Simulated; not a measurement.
LuZn, vacancy hop by nudged elastic band

Run with:

```bash
dft run input.yaml --threads 4 --pin off --max-ram 8192MiB --backend cpu --events-out ev --progress --plain --runs-dir out
```

input.yaml:

```yaml
crystal:
  lattice:
    - [6.952918, 0.0, 0.0]
    - [0.0, 6.952918, 0.0]
    - [0.0, 0.0, 6.952918]
  atoms:
    - { symbol: Lu, position: [0.00856203, 0.0026162, -0.00242038] }
    - { symbol: Zn, position: [0.24956563, 0.25360884, 0.24822814] }
    - { symbol: Lu, position: [0.00217243, -0.00077332, 0.50136796] }
    - { symbol: Zn, position: [0.24780195, 0.24768154, 0.75085902] }
    - { symbol: Lu, position: [-0.00351921, 0.49483072, -0.00094303] }
    - { symbol: Zn, position: [0.25345121, 0.74970168, 0.24399821] }
    - { symbol: Lu, position: [-0.0042554, 0.49967702, 0.50332508] }
    - { symbol: Zn, position: [0.25148377, 0.75180597, 0.74689931] }
    - { symbol: Lu, position: [0.5023505, 0.0027739, -0.00205818] }
    - { symbol: Zn, position: [0.74709954, 0.24887812, 0.24743195] }
    - { symbol: Lu, position: [0.49674256, -0.00029431, 0.4971659] }
    - { symbol: Lu, position: [0.49853559, 0.50093708, -0.00200812] }
    - { symbol: Zn, position: [0.74490829, 0.75085217, 0.24698001] }
    - { symbol: Lu, position: [0.50042595, 0.50128543, 0.50286209] }
    - { symbol: Zn, position: [0.7488691, 0.74809381, 0.75099571] }
kpoints:
  mp_grid: { grid: [2, 2, 2] }
magnetization:
  spin_polarized: false
scf:
  occupations: { method: fermi_dirac, width: 0.1 }
hamiltonian:
  pseudopotentials: { kind: paw }
  xc: pbe
basis:
  ecutwfc: 420
neb:
  images: 3
  relax_end_points: true
  climbing: true
  f_tol: 0.05
  max_iterations: 40
  order_check: false
  final_atoms:
    - { symbol: Lu, position: [0.00856203, 0.0026162, -0.00242038] }
    - { symbol: Zn, position: [0.24956563, 0.25360884, 0.24822814] }
    - { symbol: Lu, position: [0.00217243, -0.00077332, 0.50136796] }
    - { symbol: Zn, position: [0.24780195, 0.24768154, 0.75085902] }
    - { symbol: Lu, position: [-0.00351921, 0.49483072, -0.00094303] }
    - { symbol: Zn, position: [0.25345121, 0.74970168, 0.24399821] }
    - { symbol: Lu, position: [-0.0042554, 0.49967702, 0.50332508] }
    - { symbol: Zn, position: [0.25148377, 0.75180597, 0.74689931] }
    - { symbol: Lu, position: [0.5023505, 0.0027739, -0.00205818] }
    - { symbol: Zn, position: [0.74826997, 0.24973129, -0.2515747] }
    - { symbol: Lu, position: [0.49674256, -0.00029431, 0.4971659] }
    - { symbol: Lu, position: [0.49853559, 0.50093708, -0.00200812] }
    - { symbol: Zn, position: [0.74490829, 0.75085217, 0.24698001] }
    - { symbol: Lu, position: [0.50042595, 0.50128543, 0.50286209] }
    - { symbol: Zn, position: [0.7488691, 0.74809381, 0.75099571] }
```

Origin of the cell: a database entry, scaled a little.

The cell is 2×2×2 cells of LuZn with one Zn taken out; atom 10 (Zn) hops into the empty site, 3.47 Å away before the end points are relaxed. All atoms were shaken by about 0.02 Å first.

Output (shortened):

```
SCF iter   1: F=—  HF=-141095.869269 eV  Δρ=3.28e-3  dr2=1.65e-1  defer=1
SCF iter   2: F=—  HF=-141095.825006 eV  Δρ=2.11e-3  dr2=7.87e-2  defer=8
SCF iter   3: F=—  HF=-141095.820460 eV  Δρ=1.94e-3  dr2=2.35e-2  defer=8
[… 7 lines left out …]
SCF iter  11: F=—  HF=-141095.806714 eV  Δρ=1.13e-5  dr2=2.64e-7  defer=44
SCF iter  12: F=—  HF=-141095.806714 eV  Δρ=7.34e-6  dr2=1.58e-7
SCF iter  13: F=-141095.806714 eV  HF=-141095.806714 eV  Δρ=2.27e-6  dr2=2.50e-8
NEB iter   1: max|band force component| = 1.816e0 eV/Å  barrier→ = 3.2412 eV  barrier← = 3.2413 eV  Δτ_max = 0.2000 Å  (68 SCF iters)
NEB iter   2: max|band force component| = 5.799e-1 eV/Å  barrier→ = 2.2197 eV  barrier← = 2.2197 eV  Δτ_max = 0.0970 Å  (35 SCF iters)
NEB iter   3: max|band force component| = 2.692e-1 eV/Å  barrier→ = 2.1317 eV  barrier← = 2.1317 eV  CI = image 2  Δτ_max = 0.0655 Å  (38 SCF iters)
NEB iter   4: max|band force component| = 1.026e-1 eV/Å  barrier→ = 2.1103 eV  barrier← = 2.1104 eV  CI = image 2  Δτ_max = 0.0184 Å  (30 SCF iters)
NEB iter   5: max|band force component| = 1.151e-2 eV/Å  barrier→ = 2.1093 eV  barrier← = 2.1093 eV  CI = image 2  Δτ_max = 0.0000 Å  (24 SCF iters)
--- NEB band (5 images, 5 band iterations, 195 SCF iterations, 57 more in tests of the images' electronic states and relaxations of end points) ---
  forward barrier  = 2.109269 eV
  backward barrier = 2.109339 eV
  lagrangian_above_aufbau_ev (what the smearing adds, to first order; not taken off the barriers): saddle image -0.187134 eV, end points -0.351603 and -0.351395 eV
  climbing image's point = of an order that was not read
  energies are F+E_penalty+E_count in eV, relative to image 0
  image     s (Å)  Δ vs image 0  max|band force component| (eV/Å)
      0    0.0000      0.000000                                 —
      1    0.9060      0.947897                          1.151e-2
  *   2    1.8119      2.109269                          5.684e-3
      3    2.7179      0.947909                          1.149e-2
      4    3.6239     -0.000069                                 —
```

The converged band:

```json
{"image": "0", "path over all atoms (Å)": "0.00", "ΔF (eV)": "0.000", "Zn x": "5.21", "y": "1.74", "z (Å)": "1.73"}
{"image": "1", "path over all atoms (Å)": "0.91", "ΔF (eV)": "0.948", "Zn x": "5.21", "y": "1.74", "z (Å)": "0.91"}
{"image": "2", "path over all atoms (Å)": "1.81", "ΔF (eV)": "2.109", "Zn x": "5.21", "y": "1.74", "z (Å)": "-0.01"}
{"image": "3", "path over all atoms (Å)": "2.72", "ΔF (eV)": "0.948", "Zn x": "5.21", "y": "1.74", "z (Å)": "-0.92"}
{"image": "4", "path over all atoms (Å)": "3.62", "ΔF (eV)": "0.000", "Zn x": "5.21", "y": "1.74", "z (Å)": "-1.75"}
```

Relaxed start, forces in eV/Å:

```xyz
15
Lattice="6.953 0.000 0.000 0.000 6.953 0.000 0.000 0.000 6.953" Properties=species:S:1:pos:R:3:forces:R:3 pbc="T T T" image=0
Lu    0.001   -0.004   -0.003    0.001    0.000    0.001
Zn    1.735    1.737    1.731    0.000    0.004   -0.001
Lu   -0.003    0.000    3.468   -0.001    0.002    0.001
Zn    1.735    1.738    5.207   -0.001   -0.002   -0.001
Lu   -0.003    3.477   -0.008    0.004    0.002    0.001
Zn    1.739    5.217    1.731   -0.002   -0.002   -0.002
Lu    0.002    3.483    3.463    0.004   -0.002    0.001
Zn    1.735    5.217    5.206    0.000   -0.001    0.000
Lu    3.474    0.002   -0.009    0.001   -0.001    0.002
Zn    5.214    1.743    1.730   -0.005   -0.007    0.000
Lu    3.469   -0.004    3.464    0.004    0.001   -0.001
Lu    3.468    3.481   -0.003    0.001    0.001    0.000
Zn    5.209    5.213    1.729    0.002    0.001    0.001
Lu    3.474    3.476    3.470   -0.004    0.004   -0.005
Zn    5.213    5.215    5.207   -0.004    0.001    0.002
```

Highest image (2), forces in eV/Å:

```xyz
15
Lattice="6.953 0.000 0.000 0.000 6.953 0.000 0.000 0.000 6.953" Properties=species:S:1:pos:R:3:forces:R:3 pbc="T T T" image=2
Lu    0.160   -0.161   -0.007    0.000    0.001    0.000
Zn    1.736    1.739    1.716    0.000    0.000   -0.006
Lu   -0.047    0.045    3.469    0.001   -0.001    0.000
Zn    1.736    1.739    5.221    0.000    0.000    0.006
Lu    0.159    3.639   -0.009    0.001    0.001    0.000
Zn    1.736    5.216    1.992   -0.001    0.000   -0.004
Lu   -0.045    3.435    3.468   -0.001   -0.001    0.000
Zn    1.736    5.216    4.945    0.000    0.000    0.004
Lu    3.313   -0.160   -0.009   -0.001   -0.001    0.000
Zn    5.213    1.740   -0.008   -0.001   -0.001    0.000
Lu    3.516    0.043    3.468    0.001    0.001    0.000
Lu    3.312    3.639   -0.007    0.001    0.000    0.000
Zn    5.212    5.216    1.716    0.000    0.000   -0.006
Lu    3.518    3.433    3.470   -0.001    0.001    0.000
Zn    5.212    5.216    5.221    0.000    0.000    0.006
```

Relaxed end, forces in eV/Å:

```xyz
15
Lattice="6.953 0.000 0.000 0.000 6.953 0.000 0.000 0.000 6.953" Properties=species:S:1:pos:R:3:forces:R:3 pbc="T T T" image=4
Lu    0.001   -0.002   -0.010    0.000    0.000    0.000
Zn    1.736    1.739    1.731    0.000    0.000    0.000
Lu   -0.001   -0.001    3.470    0.000    0.000    0.000
Zn    1.735    1.739    5.207    0.001    0.000    0.000
Lu    0.000    3.480   -0.009    0.000    0.000    0.000
Zn    1.737    5.216    1.731    0.000    0.000    0.000
Lu    0.001    3.481    3.472    0.000    0.000    0.000
Zn    1.736    5.216    5.207    0.000    0.000    0.000
Lu    3.473    0.000   -0.009    0.000    0.000    0.000
Zn    5.214    1.739   -1.746   -0.001    0.000    0.000
Lu    3.471   -0.002    3.472    0.000    0.000    0.000
Lu    3.471    3.480   -0.011    0.001    0.000    0.000
Zn    5.211    5.216    1.731    0.000    0.000    0.000
Lu    3.473    3.479    3.471    0.000    0.000    0.000
Zn    5.213    5.216    5.207    0.000    0.000    0.000
```

Barrier of this path: 2.11 eV forwards, 2.11 eV backwards, after 5 band iterations.

Caveats: no spin-orbit coupling, though heavy elements are present; the k mesh is coarse if the cell is a metal; a small cell with a neutral vacancy and no spin, whose shape can make like sites unlike; the cell is held at a rescaled volume, and strain moves barriers; the hop was drawn among near neighbours and need not be the easiest path; few images and a loose tolerance, and neither the top nor the ends were tested for their order.

Time: 2.6 min on 4 threads of INTEL(R) XEON(R) PLATINUM 8581C CPU @ 2.30GHz (Emerald Rapids), with other jobs on the host, peak memory 2.4 GiB, from the program's own first density.
